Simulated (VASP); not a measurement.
A run of VASP 6.6.1 is set up as follows.

File INCAR:

```
PREC     = Accurate       # precision mode
ENCUT    = 520            # plane-wave cutoff, eV
EDIFF    = 1E-7           # SCF threshold, eV
ISMEAR   = 0              # smearing method
SIGMA    = 0.05           # smearing width, eV
LREAL    = False          # projectors in reciprocal space
LASPH    = True           # aspherical terms in the spheres
NELM     = 100            # most SCF steps
ALGO     = Fast           # electronic algorithm
ISIF     = 2              # what is computed and relaxed
LWAVE    = False          # write WAVECAR
LCHARG   = True           # write CHGCAR
GGA      = PS             # functional
LELF     = True           # ELF
LVHAR    = True         
NBANDS   = 17             # bands
```

File KPOINTS:

```
Automatic mesh
0
Gamma
  8 8 8
```

POSCAR

```
CsAu
1.0
    3.9559651838      0.0000000000      0.0000000000
    0.0000000000      3.9559651838      0.0000000000
    0.0000000000      0.0000000000      4.0600695308
Cs Au
1 1
Direct
    0.5000000000      0.5000000000      0.5000000000
    0.0000000000      0.0000000000      0.0000000000
```

Potentials or basis: VASP PAW PBE potentials, release 64 (Cs_sv, Au).

Launch:

```bash
$ cat potpaw_PBE.64/Cs_sv/POTCAR potpaw_PBE.64/Au/POTCAR > POTCAR
$ mpirun -np 1 vasp_std > vasp.out
```

What does it give for the pressure?

2.8 GPa.

Predict the band gap on the k mesh.

0.54 eV, indirect (least direct gap 0.82 eV).

Stress tensor (GPa, compression positive):
```
2.86 0.00 0.00
0.00 2.86 0.00
0.00 0.00 2.64
```

Caveat: the PAW data sets were made with another functional, which shifts forces and pressure a little; spin-orbit coupling is left out, which moves the levels of the heavy elements. A k mesh can miss the band edges.

The PBEsol single point behind this (2 atoms in its input) needed 31 s of wall time on one MPI rank of Intel Xeon 6975P-C (Granite Rapids). The host was shared with other jobs, which can slow a run.
